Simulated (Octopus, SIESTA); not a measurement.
This is a calculation of CrB2 for SIESTA 5.4.2. 

The input CrB2.fdf:

```
SystemName                      CrB2
SystemLabel                     CrB2
NumberOfSpecies                 2
NumberOfAtoms                   3
%block ChemicalSpeciesLabel
  1  24 Cr
  2   5 B
%endblock ChemicalSpeciesLabel

LatticeConstant                 1.0 Ang
%block LatticeVectors
     2.9700000000     0.0000000000     0.0000000000
    -1.4850000000     2.5720954492     0.0000000000
     0.0000000000     0.0000000000     3.0700000000
%endblock LatticeVectors
AtomicCoordinatesFormat         Fractional
%block AtomicCoordinatesAndAtomicSpecies
     0.0000000000     0.0000000000     0.0000000000  1  Cr
     0.6666666667     0.3333333333     0.5000000000  2  B
     0.3333333333     0.6666666667     0.5000000000  2  B
%endblock AtomicCoordinatesAndAtomicSpecies

%block kgrid.MonkhorstPack
   10   0   0  0.0
    0  10   0  0.0
    0   0   9  0.0
%endblock kgrid.MonkhorstPack
XC.Functional                   GGA
XC.Authors                      PBEsol
PAO.BasisSize                   DZP
PAO.EnergyShift                 0.003 Ry
Mesh.Cutoff                     800 Ry
Spin                            polarized
%block DM.InitSpin
    1   3.000
    2   0.000
    3   0.000
%endblock DM.InitSpin
OccupationFunction              FD
ElectronicTemperature           0.05 eV
MaxSCFIterations                200
SCF.MustConverge                false
SCF.Mixer.Method                Pulay
SCF.Mixer.Weight                0.1
SCF.Mixer.History               10
SCF.DM.Tolerance                5.0e-05
SCF.H.Tolerance                 1.0e-03 eV
WriteForces                     true
Charge.Mulliken                 end
%block PAO.Basis
  Cr 5
  n=3 0 2
    2.890 0.000
  n=4 0 2
    8.651 0.000
  n=3 1 2
    3.273 0.000
  n=4 1 1
    8.651
  n=3 2 2
    6.355 0.000
%endblock PAO.Basis
```

Potentials or basis: PseudoDojo 0.4 standard (PBEsol files), converted to PSML, two zetas on semicore shells, DZP (energy shift 0.003 Ry; two zetas on semicore shells).

The run is started by

```console
$ siesta CrB2.fdf > CrB2.out 2>&1
```

Translate it to Octopus 16.4. Potentials or basis there: pseudodojo_pbesol (PseudoDojo 0.4, PBEsol).

As run (cutoffs and basis follow the program's own potentials, and thresholds, step limits or extra output files can differ):

inp

```
CalculationMode = gs
UnitsOutput = eV_Angstrom
PeriodicDimensions = 3
ExperimentalFeatures = yes
PseudopotentialSet = pseudodojo_pbesol
%LatticeParameters
 1*angstrom | 1*angstrom | 1*angstrom
%
%LatticeVectors
 2.97 | 0 | 0
 -1.485 | 2.5720954492 | 0
 0 | 0 | 3.07
%
%ReducedCoordinates
 "Cr" | 0 | 0 | 0
 "B" | 0.6666666667 | 0.3333333333 | 0.5
 "B" | 0.3333333333 | 0.6666666667 | 0.5
%
%Spacing
 0.11880000*angstrom | 0.11880000*angstrom | 0.11807692*angstrom
%
DerivativesOrder = 8
%KPointsGrid
 10 | 10 | 9
%
KPointsUseSymmetries = yes
XCFunctional = gga_x_pbe_sol + gga_c_pbe_sol
SpinComponents = polarized
KPointsUseTimeReversal = no
GuessMagnetDensity = user_defined
%AtomsMagnetDirection
 3.0
 0.0
 0.0
%
SmearingFunction = fermi_dirac
Smearing = 0.05*eV
ExtraStates = 11
Eigensolver = chebyshev_filter
ConvRelDens = 3e-7
MaximumIter = 120
```

Potentials or basis: pseudodojo_pbesol (PseudoDojo 0.4, PBEsol).

The run is started by

```sh
$ OMP_NUM_THREADS=1 octopus > out.log
```

Both were run:

|  | SIESTA | Octopus |
| --- | --- | --- |
| Net moment | 1.30 μB per cell | 1.33 μB per cell |

The magnetic state is the one that the start led to; the real crystal's order can differ.

Wall-clock times with 3 atoms in the input: PBEsol single point in SIESTA, 12 min on one thread of Arm Neoverse V1. Time covers all that its run computed. The hosts were shared with other jobs, which can slow a run.
